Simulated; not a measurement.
Input and command of a calculation (plane waves; scalar-relativistic PAW potentials unless the input names others):

```yaml
crystal:
  lattice:
    - [-3.8317909243, 0.0, 0.0]
    - [0.0, 0.0, -3.8199294906]
    - [-0.6387595471, -10.6152646792, 0.6367822461]
  atoms:
    - { symbol: Ge, position: [-0.0615318052, 0.8115318052, 0.3691170079] }
    - { symbol: Ge, position: [0.3551181948, 0.8948818052, 0.8691170079] }
    - { symbol: Ge, position: [-0.1051681948, 0.3551681948, 0.6308829921] }
    - { symbol: Ge, position: [0.4781818052, 0.2718181948, 0.1308829921] }
    - { symbol: S, position: [-0.0240873602, 0.7740873602, 0.144495262] }
    - { symbol: S, position: [0.3925626398, 0.8574373602, 0.644495262] }
    - { symbol: S, position: [-0.1426126398, 0.3926126398, 0.855504738] }
    - { symbol: S, position: [0.4407373602, 0.3092626398, 0.355504738] }
basis:
  ecutwfc: 420
kpoints:
  mp_grid: { grid: [9, 9, 3], shift: [0.5, 0.5, 0.5] }
hamiltonian:
  xc: pbe
  dispersion: d3bj
scf:
  occupations: { method: gaussian, width: 0.03 }
  algorithm: density_mixing
output:
  forces: true
  eigenvalues: true
  stress: true
```

```bash
dft run input.yaml --threads 2 --pin off --max-ram 5120MiB --backend cpu --events-out ev --progress --plain --runs-dir out
```

Abridged log:
```
Basis set: ecut = 420 eV, 3047 PW (Γ), exchange–correlation on 54×54×144 points (8 copies of the dense FFT grid, shifted against one another)
Bands: 48, of which v1, the nominal top of the filled ones, is band 40 counted from 1 (39 counted from 0)
Symmetry: 2 space group operations
k-points: 122 of 243
SCF iter   1: F=—  HF=-20792.437642 eV  |F-HF|=—  |Δ(HF+E_count)|=         —  Δρ=2.18e-3  dr2=1.35e-2  ethr=1.77e-3  ⟨swp⟩=6.5  Hψ=22296  notcnv=0  defer=3
SCF iter   2: F=—  HF=-20792.433260 eV  |F-HF|=—  |Δ(HF+E_count)|=   4.38e-3  Δρ=1.03e-3  dr2=2.15e-3  ethr=1.69e-5  ⟨swp⟩=2.6  Hψ=11296  notcnv=0  defer=299
SCF iter   3: F=—  HF=-20792.433432 eV  |F-HF|=—  |Δ(HF+E_count)|=   1.72e-4  Δρ=4.64e-4  dr2=8.33e-4  ethr=2.69e-6  ⟨swp⟩=2.0  Hψ=10429  notcnv=0  defer=180
automatic band count: iteration 3 solves 47 bands in place of 48: the levels show a gap, and the empty bands left out lie too high to hold charge; the band table lists the bands solved (type scf.n_extra_bands for more)
SCF iter   4: F=—  HF=-20792.433449 eV  |F-HF|=—  |Δ(HF+E_count)|=   1.69e-5  Δρ=2.09e-4  dr2=9.01e-5  ethr=1.04e-6  ⟨swp⟩=2.0  Hψ=6631  notcnv=0  defer=180
SCF iter   5: F=—  HF=-20792.433337 eV  |F-HF|=—  |Δ(HF+E_count)|=   1.12e-4  Δρ=8.35e-5  dr2=1.45e-5  ethr=1.13e-7  ⟨swp⟩=2.0  Hψ=10429  notcnv=0  defer=180
SCF iter   6: F=—  HF=-20792.433335 eV  |F-HF|=—  |Δ(HF+E_count)|=   1.63e-6  Δρ=2.54e-5  dr2=9.98e-7  ethr=1.81e-8  ⟨swp⟩=2.0  Hψ=10429  notcnv=0  defer=180
SCF iter   7: F=-20792.433336 eV  HF=-20792.433336 eV  |F-HF|=7.62e-8  |Δ(HF+E_count)|=   8.80e-7  Δρ=7.79e-6  dr2=7.19e-8  ethr=1.25e-10  ⟨swp⟩=5.7  Hψ=23855  notcnv=0
SCF 1 converged in 7 iterations: F = -20792.433336 eV  dr2 = 7.19e-8
SCF converged after 7 iterations
Free energy (F): -20792.433336 eV
Harris-Foulkes:  -20792.433336 eV  (|F-HF|=7.62e-8)
Internal energy: -20792.433336 eV  (E = F + TS)
E sigma→0 (E₀):  -20792.433336 eV
Fermi energy:    8.733777 eV
  E_disp       = -2.636949  (pairwise vdW)
--- Forces (eV/Å), atoms counted from 1 ---
  atom   1  Ge     0.00096873    -0.03921134    -0.01138460
  atom   2  Ge     0.05993114     0.10259535     0.03050369
  atom   3  Ge    -0.00096873     0.03921134     0.01138460
  atom   4  Ge    -0.05993114    -0.10259535    -0.03050369
  atom   5  S      0.11007256    -0.01002856    -0.01681553
  atom   6  S     -0.01896875     0.07369593     0.00424453
  atom   7  S     -0.11007256     0.01002856     0.01681553
  atom   8  S      0.01896875    -0.07369593    -0.00424453
--- Stress (GPa, compression-positive) ---
       -0.180174      -0.358705       0.131344
       -0.358705       1.125901       0.309433
        0.131344       0.309434       0.019048
  P = ⅓ Tr σ = 0.3216 GPa (3.216 kbar)
```

Apart from outputs and empty bands, the input differs from a reference run on usual settings in kpoints.mp_grid.shift: not typed → [0.5, 0.5, 0.5]; scf.algorithm: not typed → "density_mixing". The reference, at the same geometry (not necessarily relaxed), gave pressure 0.36 GPa, largest force 0.126 eV/Å, gap on the mesh 0.24 eV. This run converged in 7 SCF iterations (reference: 7) with an energy at zero smearing 0.64 meV/atom below the reference's, pressure 0.32 GPa, largest force 0.123 eV/Å, gap on the mesh 0.88 eV.

The run took 23 s on 2 threads of Arm Neoverse V2, on a shared host, peak memory 0.83 GiB.